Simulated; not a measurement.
## Which way does HgO + CaS ⇌ HgS + CaO run?

Plane-wave DFT with scalar-relativistic PAW potentials, cutoff 420 eV, Γ-centred meshes chosen by cell and gap, Gaussian smearing with energies taken to zero width. Every cell was relaxed (cell and atoms) in a run of its own, within the symmetry of its start. Functional: PBEsol.

Total energies hold large constants for each element; a whole number of eV per atom of each element is taken off below, which cancels in a balanced reaction.

```tsv
compound	lowest structure computed	structures tried	V (Å³/atom)	gap on mesh (eV)	E (eV per formula unit, common shift removed)
HgO	P3_121	3	16.49	1.43	-1.0168
CaS	Fm-3m	4	22.34	2.16	-4.0539
HgS	F-43m	5	25.36	0.00	-0.2772
CaO	Fm-3m	2	13.54	3.54	-6.1049
```

Question: Work out the reaction energy at 0 K.

Answer: ΔE = E(HgS) + E(CaO) − E(HgO) − E(CaS) = -1.311 eV, or -127 kJ per mole of reaction (-328 meV/atom). The right side is lower: Hg takes S and Ca takes O. Pauling's electronegativities (Ca 1.0, Hg 2.0; O 3.44, S 2.58) would pair Ca with O, the most ionic bond; the result follows that. All four are computed as solids; where they are solids at ordinary conditions entropy changes little. A lower structure that wasn't tried would shift the value, and mixed crystals may lie lower than either side. This functional puts HgO lowest in P3_121, which isn't its usual phase at room temperature. This functional puts HgS lowest in F-43m, which isn't its usual phase at room temperature.

Spin-orbit coupling is left out, which matters for the bands of heavy elements.

Cost: 4 timed runs behind this (PBEsol cell relaxation; inputs of 2 to 6 atoms) took 2.1 to 30 s of wall time each, on 1 to 4 threads of various AMD EPYC and Arm Neoverse processors. Launch command of the longest: `dft run input.yaml --threads 1 --pin off --max-ram 2560MiB --backend cpu --events-out ev --progress --plain --runs-dir out`. The hosts were shared, so the times are rough. The program was a development build.
